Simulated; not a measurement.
## EuGe3Ir: the effect of target pressure

The system is EuGe3Ir.

```
Ir Eu Ge
1.0
    -2.23615    2.23615    5.06737
     2.23615   -2.23615    5.06737
     2.23615    2.23615   -5.06737
Ir Eu Ge
1 1 3
Direct
  0.34772 0.34772 0.00000
  0.00035 0.00035 0.00000
  0.58438 0.58438 0.00000
  0.74508 0.24508 0.50000
  0.24508 0.74508 0.50000
```

The cell is a database's computed one.

Alike in all runs:

| Item | Value |
| --- | --- |
| Program | unnamed code |
| Task | relaxation of cell and atoms |
| Functional | PBE |
| Potentials or basis | built-in PAW |
| Cutoff | 420 eV (not typed: the program's choice for these potentials) |
| k mesh | 8 × 8 × 8 |
| Occupations | fermi-dirac, width 0.05 eV |
| Spin | collinear spin, ferromagnetic start |
| Starting moments | [0.6, 7.0, 0.0, 0.0, 0.0] μB |

Each run relaxes the cell or the atoms first.

```csv
target pressure,relaxed volume (Å³/atom),moment (μB)
0 GPa,?,?
2 GPa,19.73,6.73
5 GPa,19.19,6.72
10 GPa,18.44,6.70
20 GPa,17.30,6.67
30 GPa,16.45,6.65
```

Q: What does the run with target pressure 0 GPa give?

A: Relaxed volume 20.14 Å³/atom; moment 6.74 μB.

Worked out: In Murnaghan's law V^(-B') rises as a straight line in P. The other rows fit best with B' = 4.2, V0 = 20.13 Å³/atom and B0 = 94 GPa, which gives 20.13 Å³/atom at 0 GPa, against the run's 20.14. A straight line through the other rows of the moment, of slope -0.0029 μB per GPa, extrapolates to 6.73 μB, against the run's 6.74.

Caveats: the plane-wave basis is chosen anew once the cell has moved, so the energies of steps on either side of that aren't comparable; without U or exact exchange the f levels are misplaced, which can shift volumes; the volume moved by over 15 % (some runs).

Run times: 6 timed runs behind this (PBE cell relaxation; inputs of 5 atoms) took 3.1 to 6 min of wall time each (median 4.3 min), on 2 threads of Arm Neoverse V2. Launch command: `dft run input.yaml --threads 2 --pin off --max-ram 5632MiB --backend cpu --events-out ev --progress --plain --runs-dir out`. The hosts were shared, and the program was a development build.
